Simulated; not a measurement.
VBiO₄ (Pbcn) from a database structure, relaxed with r2SCAN. The symmetry is Pbcn (No. 60, orthorhombic); a = 5.023 Å, b = 11.980 Å, c = 5.306 Å in the conventional setting, 13.30 Å³ an atom. V has 4 O at 1.67–1.78 Å; Bi has 8 O at 2.34–2.66 Å; O has 1 V at 1.78 Å and 2 Bi at 2.34–2.36 Å; O has 1 V at 1.67 Å and 2 Bi at 2.54–2.66 Å.

```cif
data_structure
_symmetry_space_group_name_H-M 'Pbcn'
_symmetry_Int_Tables_number 60
_cell_length_a 5.0227
_cell_length_b 11.9795
_cell_length_c 5.3064
_cell_angle_alpha 90.000
_cell_angle_beta 90.000
_cell_angle_gamma 90.000
_cell_volume 319.29
loop_
_atom_site_label
_atom_site_type_symbol
_atom_site_symmetry_multiplicity
_atom_site_Wyckoff_symbol
_atom_site_fract_x
_atom_site_fract_y
_atom_site_fract_z
_atom_site_occupancy
V1 V 4 c 0.00000 0.60651 0.75000 1
Bi1 Bi 4 c 0.00000 0.88520 0.75000 1
O1 O 8 d 0.24423 0.96567 0.08463 1
O2 O 8 d 0.64668 0.80761 0.04360 1
```

3 runs of a PAW code on this cell differ in the functional (and in the settings that go with it). Levels are in eV from each run's valence top; v1 is the last filled band, c1 the first empty one.

Run A, mean stress -2.1 GPa (compression positive):
```tsv
point	v2	v1	c1	c2
Γ	-0.76	-0.75	4.22	4.25
X	-0.02	-0.02	3.75	3.75
S	-0.11	-0.11	3.75	3.75
```

Run B, mean stress -2.2 GPa (compression positive):
```tsv
point	v2	v1	c1	c2
Γ	-0.79	-0.78	4.96	4.98
X	-0.02	-0.02	4.47	4.47
S	-0.11	-0.11	4.47	4.47
```

Run C, mean stress 0.0 GPa (compression positive):
```tsv
point	v2	v1	c1	c2
Γ	-0.55	-0.54	3.23	3.25
X	-0.09	-0.09	2.79	2.79
S	-0.18	-0.18	2.80	2.80
```

Task: Match the runs to r2SCAN, HSE06, PBE0.

Result: A is HSE06, B is PBE0, C is r2SCAN. In order of the gap: r2SCAN 2.79, HSE06 3.74, PBE0 4.46 eV. The stress vanishes for r2SCAN, which relaxed the cell.

No spin polarisation and no zero-point or thermal motion.

Spin-orbit coupling is left out; in compounds of Pb, Bi, Tl or Hg it can lower a gap by up to about 1 eV, split its edges or invert the bands.

The program warns that its thresholds are loose for a hybrid's stress.

The meshes of the hybrids are coarse, so their gaps aren't converged to the digits shown.

Wall times with 24 atoms in the input: r2SCAN single point, 4.9 s; PBE band structure, 17 s; PBE relaxation, 46 s; r2SCAN relaxation, 52 s; HSE06 single point, 2.4 min; PBE0 single point, 5.2 min. They ran on one NVIDIA H100 GPU, with 4 threads of AMD EPYC 7R13 (Zen 3). The times give a sense of scale, and aren't a controlled comparison. The hosts were shared with other jobs. The program was a development build.
